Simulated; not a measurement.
**TaRu under strain**

These are results of DFT r2SCAN, scalar-relativistic, plane waves, PAW, not measurements. (500 eV cutoff, 18×18×16 k-mesh, Gaussian smearing of 0.10 eV, no spin polarisation)

Starting point, cell and atoms relaxed:

```
CELL_PARAMETERS angstrom
3.04340 0.00000 0.00000
0.00000 3.04340 0.00000
0.00000 0.00000 3.39360
ATOMIC_POSITIONS crystal
Ta 0.50000 0.50000 0.50000
Ru 0.00000 0.00000 0.00000
```

Deformation: biaxial strain in the a-b plane, with the length and tilt of c and the atoms relaxed, all within the symmetry that the strain leaves. Energies are extrapolated to zero smearing. Stress is positive in compression, on the Cartesian axes of the cell above. On this cell's mesh the reference holds a stress of up to 0.39 GPa.

Spin–orbit coupling is left out, which can shift energies with elements as heavy as these.

Strains computed: -3.0, -1.5, +1.5, +3.0 %.

At which strain does the energy stand 36.4 meV/atom over the relaxed crystal with σxx = 12.36, σyy = 12.36, σzz = 0.00 GPa?

-3.0 %.

Wall time of the runs with 2 atoms in the input, where recorded: r2SCAN single point, 42 s on one thread of Intel Xeon Platinum 8259CL (Skylake/Cascade Lake); r2SCAN cell relaxation (4 runs), 6.1 to 9.4 min each on one thread of AMD EPYC (Zen 3). This isn't a like-for-like benchmark. The hosts were shared, and the program was a development build.
